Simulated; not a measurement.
GaAs:

```xyz
4
Lattice="3.9936 0.0000 0.0000 -1.9968 3.4586 0.0000 0.0000 0.0000 6.5861" Properties=species:S:1:pos:R:3 pbc="T T T"
As    1.9968    1.1529    5.7564
As    0.0000    2.3057    2.4633
Ga    1.9968    1.1529    3.2929
Ga    0.0000    2.3057    6.5860
```

Measurements of this composition are mostly on another form, of space group No. 216.

Base run:

| Item | Value |
| --- | --- |
| Program | unnamed code |
| Functional | PBE |
| Potentials or basis | built-in PAW |
| Cutoff | 250 eV |
| Density cutoff | 1000 eV |
| k mesh | 8 × 8 × 4 |
| Occupations | fermi-dirac, width 0.05 eV |
| Spin | no spin polarisation |

Its results: band gap on the k mesh 0.41 eV, direct; pressure 3.6 GPa; largest force 0.010 eV/Å.

Problem. The run is repeated on the same cell with these changes: functional from PBE to BLYP; cutoff from 250 eV to 420 eV (not typed: the program's choice for these potentials). What comes out?

Solution. Band gap on the k mesh 0.31 eV, direct; pressure 6.3 GPa; largest force 0.022 eV/Å.

BLYP binds less tightly than PBE, so the same cell stands under more pressure.

Caveats: the pressure holds a Pulay correction of +48.9 GPa for the finite cutoff (some runs); the cutoff lies under the one recommended for these potentials (some runs); the PAW data sets come from PBE, with cores solved anew for the run's functional, which leaves a small shift of forces and pressure (some runs).

Wall time of the runs with 4 atoms in the input: PBE single point, 2.4 s; BLYP band structure, 15 s. They ran on 2 threads of AMD EPYC 7R43 (Zen 3). Launch command: `dft run input.yaml --threads 2 --pin off --max-ram 5120MiB --backend cpu --events-out ev --progress --plain --runs-dir out`. The times give a sense of scale, and aren't a controlled comparison. The hosts were shared, so the times are rough. The program was a development build.
